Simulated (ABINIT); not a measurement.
A run of ABINIT 10.8.3 (patched build):

Contents of run.abi:

```
pp_dirpath "./"
pseudos "As.GGA_PBE-JTH.xml, Ga.GGA_PBE-JTH.xml"

acell 3.9935904432 3.9935904432 6.58610919 Angstrom
rprim
     1.0000000000     0.0000000000     0.0000000000
    -0.5000000000     0.8660254038     0.0000000000
     0.0000000000     0.0000000000     1.0000000000
ntypat 2
znucl 33 31
natom 4
typat 1 1 2 2
xred
     0.6686360000     0.3438000000     0.8714220000
     0.3187640000     0.6634750000     0.3736410000
     0.6706120000     0.3311080000     0.4995170000
     0.3363660000     0.6642470000     1.0066410000
chkprim 0
chksymtnons 0
tolsym 1.0e-6

ecut 17.0
pawecutdg 34.0

kptopt 1
ngkpt 8 8 4
nshiftk 1
shiftk 0.0 0.0 0.0

ixc 11

nband 34
occopt 3
tsmear 0.05 eV

nstep 100
tolvrs 1.0e-9

iomode 3
prtwf 0
prtden 0
prteig 0
prtebands 0
```

Potentials or basis: JTH PAW PBE v2.0.

The run is started by

```bash
$ abinit run.abi > log 2>&1
```

Hardware: 1 thread of Arm Neoverse V1 (shared host).

Q: Estimate the wall time of this run.

A: Run time: 7.4 min on 1 thread of Arm Neoverse V1, with other jobs on the host, peak memory 0.32 GiB. Counts: scf iterations 14, mpi ranks 1, k points 132, bands 34, plane waves 2073.
